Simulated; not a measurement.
# ZrN: stiffness from strained cells, part 3 of 4

How stiff is the crystal, and how unevenly? Runs: cell and atoms relaxed (PAW); reference run (PAW); cell relaxed at 20 GPa (PAW); at 20 GPa (PAW).

DFT r²SCAN. The steps go on from the part before.

## 4. Cell relaxed at 20 GPa, PAW

The COD entry's cell or inner coordinates are ideal or old and differ from later refinements, so a difference from it is no clean test against experiment.

Contents of input.yaml:

```yaml
crystal:
  lattice:
    - [0.0, 2.29326091084, 2.29326091084]
    - [2.29326091084, 0.0, 2.29326091084]
    - [2.29326091084, 2.29326091084, 0.0]
  atoms:
    - { symbol: Zr, position: [0.5, 0.5, 0.5] }
    - { symbol: "N", position: [0.0, 0.0, 0.0] }
kpoints:
  mp_grid: { grid: [16, 16, 16] }
scf:
  occupations: { method: fermi_dirac, width: 0.1 }
hamiltonian:
  xc: r2scan
  pseudopotentials: { kind: paw }
relax:
  f_tol: 0.002
  max_steps: 80
  cell: { p_target: 20 }
output:
  forces: true
  stress: true
```

Command:

```console
$ dft run input.yaml --threads 1 --pin off --max-ram 2560MiB --backend cpu --events-out ev --progress --plain --runs-dir out
```

What it wrote:

```text
Engine: dft
Pseudopotentials: kind: paw
Pseudopotential: Zr, paw, valence charge 12, recommended cutoff 500 eV (meta_gga), Zr.paw
Pseudopotential: N, paw, valence charge 5, recommended cutoff 500 eV (meta_gga), N.paw
Functional definition: r2SCAN
  parameter k0 = 0.174
  parameter k1 = 0.065
  parameter a1 = 4.9479
  exchange = r2scan_x(k0 = k0, k1 = k1, a1 = a1)
  correlation = r2scan_c
Crystal: 2 atoms, lattice volume = 24.121 Å³
Basis set: ecut = 500 eV, 609 PW (Γ), exchange–correlation on 96×96×96 points (64 copies of the dense FFT grid, shifted against one another)
Bands: 13, of which v1, the nominal top of the filled ones, is band 9 counted from 1 (8 counted from 0)
Symmetry: 48 space group operations
Space group: Fm-3m (ITA 225), of the structure as read, at distance tolerance 2.9e-5 Å
k-points: 145 of 4096
Non-local potential: Zr, projectors of the file, l = 0: 3, l = 1: 2, l = 2: 2, l = 3: 2
Non-local potential: N, projectors of the file, l = 0: 2, l = 1: 2, l = 2: 1
PAW form: soft (Blöchl's): semilocal exchange-correlation on the pseudo side does not see the compensation charge
PAW frozen core: Zr, regenerated for the run's functional (the file was generated under x = pbe(κ = 0.804, μ = 0.2195149727645171), c = pbe(β = 0.06672455060314922))
PAW frozen core: N, regenerated for the run's functional (the file was generated under x = pbe(κ = 0.804, μ = 0.2195149727645171), c = pbe(β = 0.06672455060314922))
PAW one-centre angular grid: Zr, 590 points (default); XC on 160 Gauss nodes
PAW one-centre angular grid: N, 302 points (default); XC on 160 Gauss nodes
Initial density: superposition of atomic densities (neutral atoms: chi_scale 0, normalization atom), corrected by the library's trained network
Initial wavefunctions: pseudopotential atomic-orbital guess
Functional: x = r2scan, c = r2scan; τ floored in thin density (d = 2e-4 eV/Å³)
SCF iter   1: F=—  HF=-4583.663406 eV  |F-HF|=—  |Δ(HF+E_count)|=         —  Δρ=1.22e-2  dr2=4.43e-2  dr2_τ=1.16e-1  ethr=1.77e-3  ⟨swp⟩=5.0  Hψ=9461  notcnv=0
preconditioner: auto → none  [metal: Δε(μ)=0.050 eV  Ē_g=11.338 eV  σ=0.100 eV  W_gap=0.12  n_scr=8 (ndim 8)  ℏωp=22.7 eV  f_vac=0.000  D(μ)=0.61/eV (n_scr^D=0)  sad-step TF]
SCF iter   2: F=—  HF=-4583.734335 eV  |F-HF|=—  |Δ(HF+E_count)|=   7.09e-2  Δρ=7.13e-3  dr2=1.15e-2  dr2_τ=6.39e-4  ethr=2.61e-4  ⟨swp⟩=2.0  Hψ=4349  notcnv=0  defer=1
SCF iter   3: F=—  HF=-4583.733323 eV  |F-HF|=—  |Δ(HF+E_count)|=   1.01e-3  Δρ=1.78e-3  dr2=6.86e-4  dr2_τ=6.35e-5  ethr=6.78e-5  ⟨swp⟩=2.3  Hψ=2825  notcnv=0  defer=1
SCF iter   4: F=—  HF=-4583.733268 eV  |F-HF|=—  |Δ(HF+E_count)|=   5.53e-5  Δρ=7.96e-4  dr2=1.79e-4  dr2_τ=1.89e-5  ethr=4.03e-6  ⟨swp⟩=2.0  Hψ=2527  notcnv=0  defer=1
SCF iter   5: F=—  HF=-4583.733242 eV  |F-HF|=—  |Δ(HF+E_count)|=   2.57e-5  Δρ=3.91e-4  dr2=4.45e-5  dr2_τ=6.39e-7  ethr=1.06e-6  ⟨swp⟩=1.0  Hψ=1906  notcnv=0  defer=1
SCF iter   6: F=—  HF=-4583.733238 eV  |F-HF|=—  |Δ(HF+E_count)|=   4.36e-6  Δρ=9.21e-5  dr2=2.56e-6  dr2_τ=3.24e-8  ethr=2.62e-7  ⟨swp⟩=2.3  Hψ=2412  notcnv=0  defer=1
SCF iter   7: F=-4583.733238 eV  HF=-4583.733238 eV  |F-HF|=4.34e-9  |Δ(HF+E_count)|=   1.66e-7  Δρ=7.52e-6  dr2=1.56e-8  dr2_τ=3.20e-10  ethr=5.88e-10  ⟨swp⟩=3.2  Hψ=7450  notcnv=0
SCF 1 converged in 7 iterations: F = -4583.733238 eV  dr2 = 1.56e-8
relax step   1: F+E_penalty+E_count = -4583.73323764 eV  Δ(F+E_penalty+E_count) = +0.000e0 eV  max|allowed force component| = 8.914e-29 eV/Å  Δτ_max = 0.0000 Å  P = -0.024 GPa  Ω = 24.121 Å³  (7 SCF iters, dr2 threshold 1.00e-7 eV, accepted)
Crystal: 2 atoms, lattice volume = 21.160 Å³
Basis set: ecut = 500 eV, 537 PW (Γ), exchange–correlation on 96×96×96 points (64 copies of the dense FFT grid, shifted against one another)
Initial density: handed on by an earlier stage of this run
Initial wavefunctions: those handed on with the density
iter 1 solved again at ethr=3.37e-4 eV; its pass at ethr=3.10e-3 eV (dr2=5.72e-2 eV) is discarded
SCF iter   1: F=—  HF=-4583.023080 eV  |F-HF|=—  |Δ(HF+E_count)|=         —  Δρ=1.68e-2  dr2=5.75e-2  dr2_τ=2.51e-1  ethr=3.37e-4  ⟨swp⟩=1.0  Hψ=12897  notcnv=0
preconditioner: auto → none  [metal: Δε(μ)=0.060 eV  Ē_g=20.715 eV  σ=0.100 eV  W_gap=0.15  n_scr=8 (ndim 8)  ℏωp=31.3 eV  f_vac=0.000  D(μ)=0.53/eV (n_scr^D=0)]
SCF iter   2: F=—  HF=-4583.362437 eV  |F-HF|=—  |Δ(HF+E_count)|=   3.39e-1  Δρ=6.61e-3  dr2=7.70e-3  dr2_τ=3.74e-3  ethr=3.37e-4  ⟨swp⟩=2.2  Hψ=3811  notcnv=0
SCF iter   3: F=—  HF=-4583.362112 eV  |F-HF|=—  |Δ(HF+E_count)|=   3.25e-4  Δρ=2.83e-3  dr2=1.44e-3  dr2_τ=1.50e-4  ethr=4.53e-5  ⟨swp⟩=2.0  Hψ=2466  notcnv=0
SCF iter   4: F=—  HF=-4583.362543 eV  |F-HF|=—  |Δ(HF+E_count)|=   4.31e-4  Δρ=1.17e-3  dr2=3.18e-4  dr2_τ=5.28e-5  ethr=8.47e-6  ⟨swp⟩=2.0  Hψ=2632  notcnv=0
SCF iter   5: F=—  HF=-4583.362496 eV  |F-HF|=—  |Δ(HF+E_count)|=   4.69e-5  Δρ=4.51e-4  dr2=4.83e-5  dr2_τ=5.64e-7  ethr=1.87e-6  ⟨swp⟩=1.9  Hψ=2181  notcnv=0
SCF iter   6: F=—  HF=-4583.362486 eV  |F-HF|=—  |Δ(HF+E_count)|=   1.03e-5  Δρ=8.27e-5  dr2=1.66e-6  dr2_τ=2.31e-8  ethr=2.84e-7  ⟨swp⟩=2.2  Hψ=2329  notcnv=0
SCF iter   7: F=-4583.362486 eV  HF=-4583.362486 eV  |F-HF|=1.72e-8  |Δ(HF+E_count)|=   3.22e-7  Δρ=1.07e-5  dr2=2.65e-8  dr2_τ=6.43e-10  ethr=1.18e-9  ⟨swp⟩=3.1  Hψ=7216  notcnv=0
SCF 2 converged in 7 iterations: F = -4583.362486 eV  dr2 = 2.65e-8
relax step   2: F+E_penalty+E_count = -4583.36248560 eV  Δ(F+E_penalty+E_count) = +3.708e-1 eV  max|allowed force component| = 5.506e-30 eV/Å  Δτ_max = 0.0000 Å  P = +45.266 GPa  Ω = 21.160 Å³  energy of the carried Pulay correction = +2.132e-3 eV  (7 SCF iters, dr2 threshold 2.00e-7 eV, rejected (line search))
Crystal: 2 atoms, lattice volume = 22.716 Å³
Basis set: ecut = 500 eV, 561 PW (Γ), exchange–correlation on 96×96×96 points (64 copies of the dense FFT grid, shifted against one another)
iter 1 solved again at ethr=1.22e-4 eV; its pass at ethr=3.10e-3 eV (dr2=2.08e-2 eV) is discarded
SCF iter   1: F=—  HF=-4583.560524 eV  |F-HF|=—  |Δ(HF+E_count)|=         —  Δρ=9.40e-3  dr2=2.08e-2  dr2_τ=8.25e-2  ethr=1.22e-4  ⟨swp⟩=1.0  Hψ=12823  notcnv=0
preconditioner: auto → none  [metal: Δε(μ)=0.008 eV  Ē_g=20.090 eV  σ=0.100 eV  W_gap=0.02  n_scr=8 (ndim 8)  ℏωp=30.2 eV  f_vac=0.000  D(μ)=0.59/eV (n_scr^D=0)]
SCF iter   2: F=—  HF=-4583.660447 eV  |F-HF|=—  |Δ(HF+E_count)|=   9.99e-2  Δρ=3.59e-3  dr2=2.76e-3  dr2_τ=1.34e-3  ethr=1.22e-4  ⟨swp⟩=2.0  Hψ=3733  notcnv=0
SCF iter   3: F=—  HF=-4583.660032 eV  |F-HF|=—  |Δ(HF+E_count)|=   4.15e-4  Δρ=1.63e-3  dr2=5.67e-4  dr2_τ=4.95e-5  ethr=1.62e-5  ⟨swp⟩=2.1  Hψ=2553  notcnv=0
SCF iter   4: F=—  HF=-4583.660106 eV  |F-HF|=—  |Δ(HF+E_count)|=   7.38e-5  Δρ=9.01e-4  dr2=1.89e-4  dr2_τ=2.16e-5  ethr=3.33e-6  ⟨swp⟩=2.1  Hψ=2622  notcnv=0
SCF iter   5: F=—  HF=-4583.660069 eV  |F-HF|=—  |Δ(HF+E_count)|=   3.74e-5  Δρ=2.97e-4  dr2=2.06e-5  dr2_τ=4.06e-7  ethr=1.11e-6  ⟨swp⟩=2.0  Hψ=2161  notcnv=0
SCF iter   6: F=—  HF=-4583.660064 eV  |F-HF|=—  |Δ(HF+E_count)|=   4.23e-6  Δρ=9.52e-5  dr2=2.15e-6  dr2_τ=3.51e-8  ethr=1.21e-7  ⟨swp⟩=2.0  Hψ=2130  notcnv=0
SCF iter   7: F=—  HF=-4583.660063 eV  |F-HF|=—  |Δ(HF+E_count)|=   8.30e-7  Δρ=1.08e-5  dr2=2.77e-8  dr2_τ=5.09e-10  ethr=1.27e-8  ⟨swp⟩=2.1  Hψ=2341  notcnv=0
SCF iter   8: F=—  HF=-4583.660063 eV  |F-HF|=—  |Δ(HF+E_count)|=   3.65e-9  Δρ=1.21e-6  dr2=3.23e-10  dr2_τ=8.63e-12  ethr=1.63e-10  ⟨swp⟩=2.1  Hψ=2480  notcnv=0
SCF iter   9: F=-4583.660063 eV  HF=-4583.660063 eV  |F-HF|=1.82e-12  |Δ(HF+E_count)|=  2.73e-11  Δρ=8.74e-8  dr2=1.69e-12  dr2_τ=3.11e-13  ethr=1.00e-12  ⟨swp⟩=4.8  Hψ=9075  notcnv=0
SCF 3 converged in 9 iterations: F = -4583.660063 eV  dr2 = 1.69e-12
relax step   3: F+E_penalty+E_count = -4583.66006346 eV  Δ(F+E_penalty+E_count) = +7.317e-2 eV  max|allowed force component| = 1.219e-29 eV/Å  Δτ_max = 0.0000 Å  P = +17.847 GPa  Ω = 22.716 Å³  energy of the carried Pulay correction = +9.781e-4 eV  (9 SCF iters, accepted)
Crystal: 2 atoms, lattice volume = 22.574 Å³
iter 1 solved again at ethr=8.63e-7 eV; its pass at ethr=3.10e-3 eV (dr2=1.47e-4 eV) is discarded
SCF iter   1: F=—  HF=-4583.642657 eV  |F-HF|=—  |Δ(HF+E_count)|=         —  Δρ=7.37e-4  dr2=1.23e-4  dr2_τ=5.90e-4  ethr=8.63e-7  ⟨swp⟩=2.0  Hψ=11808  notcnv=0
preconditioner: auto → none  [metal: Δε(μ)=0.033 eV  Ē_g=20.191 eV  σ=0.100 eV  W_gap=0.08  n_scr=8 (ndim 8)  ℏωp=30.3 eV  f_vac=0.000  D(μ)=0.58/eV (n_scr^D=0)]
SCF iter   2: F=—  HF=-4583.643515 eV  |F-HF|=—  |Δ(HF+E_count)|=   8.58e-4  Δρ=2.65e-4  dr2=1.34e-5  dr2_τ=7.02e-6  ethr=7.24e-7  ⟨swp⟩=2.0  Hψ=3137  notcnv=0
SCF iter   3: F=—  HF=-4583.643515 eV  |F-HF|=—  |Δ(HF+E_count)|=   4.89e-7  Δρ=1.32e-4  dr2=3.59e-6  dr2_τ=3.26e-7  ethr=7.89e-8  ⟨swp⟩=2.3  Hψ=2685  notcnv=0
SCF iter   4: F=—  HF=-4583.643516 eV  |F-HF|=—  |Δ(HF+E_count)|=   7.78e-7  Δρ=6.40e-5  dr2=1.03e-6  dr2_τ=1.36e-7  ethr=2.11e-8  ⟨swp⟩=2.0  Hψ=2544  notcnv=0
SCF iter   5: F=-4583.643515 eV  HF=-4583.643515 eV  |F-HF|=1.42e-7  |Δ(HF+E_count)|=   1.74e-7  Δρ=2.61e-5  dr2=1.76e-7  dr2_τ=1.86e-9  ethr=1.18e-9  ⟨swp⟩=3.0  Hψ=6563  notcnv=0
SCF 4 converged in 5 iterations: F = -4583.643515 eV  dr2 = 1.76e-7
relax step   4: F+E_penalty+E_count = -4583.64351531 eV  Δ(F+E_penalty+E_count) = +1.655e-2 eV  max|allowed force component| = 1.141e-29 eV/Å  Δτ_max = 0.0000 Å  P = +19.966 GPa  Ω = 22.574 Å³  energy of the carried Pulay correction = +1.080e-3 eV  (5 SCF iters, dr2 threshold 2.00e-7 eV, accepted)
Initial wavefunctions: pseudopotential atomic-orbital guess (no wavefunctions were taken with the density)
iter 1 solved again at ethr=3.62e-8 eV; its pass at ethr=3.10e-3 eV (dr2=6.16e-6 eV) is discarded
SCF iter   1: F=—  HF=-4583.642402 eV  |F-HF|=—  |Δ(HF+E_count)|=         —  Δρ=2.27e-4  dr2=1.30e-6  dr2_τ=1.13e-5  ethr=3.62e-8  ⟨swp⟩=3.1  Hψ=15405  notcnv=0
preconditioner: auto → none  [metal: Δε(μ)=0.029 eV  Ē_g=20.186 eV  σ=0.100 eV  W_gap=0.07  n_scr=8 (ndim 8)  ℏωp=30.3 eV  f_vac=0.000  D(μ)=0.58/eV (n_scr^D=0)]
SCF iter   2: F=—  HF=-4583.642405 eV  |F-HF|=—  |Δ(HF+E_count)|=   3.33e-6  Δρ=1.13e-4  dr2=3.08e-7  dr2_τ=4.61e-7  ethr=7.64e-9  ⟨swp⟩=3.0  Hψ=3342  notcnv=0
SCF iter   3: F=—  HF=-4583.642406 eV  |F-HF|=—  |Δ(HF+E_count)|=   6.66e-7  Δρ=4.07e-5  dr2=2.92e-7  dr2_τ=6.19e-8  ethr=1.81e-9  ⟨swp⟩=2.5  Hψ=2965  notcnv=0
SCF iter   4: F=—  HF=-4583.642406 eV  |F-HF|=—  |Δ(HF+E_count)|=   3.92e-8  Δρ=4.32e-6  dr2=2.03e-9  dr2_τ=6.18e-10  ethr=1.72e-9  ⟨swp⟩=2.0  Hψ=2372  notcnv=0
SCF iter   5: F=—  HF=-4583.642406 eV  |F-HF|=—  |Δ(HF+E_count)|=   1.97e-9  Δρ=1.13e-6  dr2=1.20e-10  dr2_τ=5.38e-11  ethr=1.19e-11  ⟨swp⟩=2.4  Hψ=3189  notcnv=0
SCF iter   6: F=-4583.642406 eV  HF=-4583.642406 eV  |F-HF|=2.73e-12  |Δ(HF+E_count)|=  1.02e-10  Δρ=1.39e-7  dr2=2.46e-12  dr2_τ=4.18e-13  ethr=1.00e-12  ⟨swp⟩=6.0  Hψ=7906  notcnv=0
SCF 5 converged in 6 iterations: F = -4583.642406 eV  dr2 = 2.46e-12
relax step   5: F+E_penalty+E_count = -4583.64240583 eV  Δ(F+E_penalty+E_count) = +1.109e-3 eV  max|allowed force component| = 8.612e-30 eV/Å  Δτ_max = 0.0000 Å  P = +19.972 GPa  Ω = 22.574 Å³  stress off target by 2.78e-2 GPa  SCF on the basis re-selected at this cell (its energy is not comparable with the rows above)  (6 SCF iters)
basis re-selected at this cell: Δ(F+E_penalty+E_count) = +1.109e-3 eV, ΔP = +0.006 GPa vs the last step (what re-selecting the basis moved, of the pressure what is left beyond the Pulay correction that the steps carried, after the strain that the cell walked since its last selection, with what the two solves' SCF thresholds leave and, on support functions, any second-order correction that the steps lacked; it is no measure of the basis error at this ecutwfc). This SCF's stress stands 2.78e-2 GPa from its target on what of the cell is left free (relax.cell.stress_tol is 5.00e-2 GPa) and its largest allowed force component is 8.61e-30 eV/Å (relax.f_tol is 2.00e-3 eV/Å): within both
SCF converged after 6 iterations
Free energy (F): -4583.642406 eV
Harris-Foulkes:  -4583.642406 eV  (|F-HF|=2.73e-12)
Internal energy: -4583.623464 eV  (E = F + TS)
E sigma→0 (E₀):  -4583.632935 eV
Entropy (-TS):   -0.018942 eV (-9.471 meV/atom)
Fermi energy:    19.152197 eV
--- Per-component energies (eV) ---
  E_band       = -17.016689
  E_kinetic    = 472.796023
  E_local      = -584.449520  (includes V_loc(G=0)·N_el)
  E_nonlocal   = 122.542108
  E_hartree    = 177.785904
  E_xc         = -219.403103
  E_vxc        = -301.079871  (∫ρ·V_xc dr)
  E_paw        = -3099.349165  (= ΣΔE_a)
  E_vpaw       = -99.698685  (= ΣTr[D̂ρ^β])
  E_aug_tail   = 0.000021  (compensation charges beyond the density's cutoff)
  E_vtau       = 17.301430  (kinetic-family band-sum trace: ∫τ·v_τ [+ j·A + Jᵃ·Aᵃ] dr)
  E_ewald      = -1453.351427
  E_core_change = -0.194306  (= ΣΔE_core)
  E_smearing   = -0.018942  (= −TS)
  E_closure    = 0.000000  (closes the sum)
  Σ components = -4583.642406   (vs F -4583.642406, Δ=0.00e0)
--- Forces (eV/Å), atoms counted from 1 ---
  atom   1  Zr     0.00000000    -0.00000000    -0.00000000
  atom   2  N     -0.00000000     0.00000000     0.00000000
  max |Σ_I F_I| component: 1.64e-29 eV/Å
--- Stress (GPa, compression-positive) ---
       19.972173       0.000000      -0.000000
        0.000000      19.972173      -0.000000
       -0.000000       0.000000      19.972173
  P = ⅓ Tr σ = 19.9722 GPa (199.722 kbar)
--- Relaxed structure (4 steps of the walk, 3 accepted, 1 SCFs on fresh bases) ---
  F+E_penalty+E_count = -4583.64240583 eV   max|allowed force component| = 8.612e-30 eV/Å   (the final SCF, on the basis selected at the relaxed cell)
  cell:  # Å, volume = 22.5744 Å³
    - [7.77044235406068e-34, 2.243170074382351, 2.243170074382351]
    - [2.243170074382351, 5.795985683523827e-34, 2.243170074382351]
    - [2.243170074382351, 2.243170074382351, -2.101840963569433e-34]
  atoms:
    - { symbol: Zr, position: [0.5, 0.5, 0.5] }
    - { symbol: N, position: [2.635553548451066e-47, -2.476425787035153e-47, -2.6156625782740766e-47] }
```

It took 20 s on 1 thread of Arm Neoverse V2, shared host; peak memory 0.41 GiB.

The steps of the relaxation:

```tsv
step	energy from step 1 (eV/cell)	largest force component (eV/Å)	pressure (GPa)	volume (Å³)
1	0.0000	0.0000	-0.02	24.12
2x	0.3708	0.0000	45.27	21.16
3	0.0732	0.0000	17.85	22.72
4	0.0897	0.0000	19.97	22.57
5	0.0908	0.0000	19.97	22.57
```

Step 1 is the start. Step 5 repeats the geometry before on a plane-wave basis chosen anew for that cell, so the energy can jump there without any move; the table keeps such jumps. 1 step was tried and not accepted (marked x).

| input's cell | before | after | change |
| --- | --- | --- | --- |
| a (Å) | 3.243 | 3.172 | -2.2 % |
| b (Å) | 3.243 | 3.172 | -2.2 % |
| c (Å) | 3.243 | 3.172 | -2.2 % |
| volume (Å³/atom) | 12.06 | 11.29 | -6.4 % |

(Part 3 of 4 ends here.)
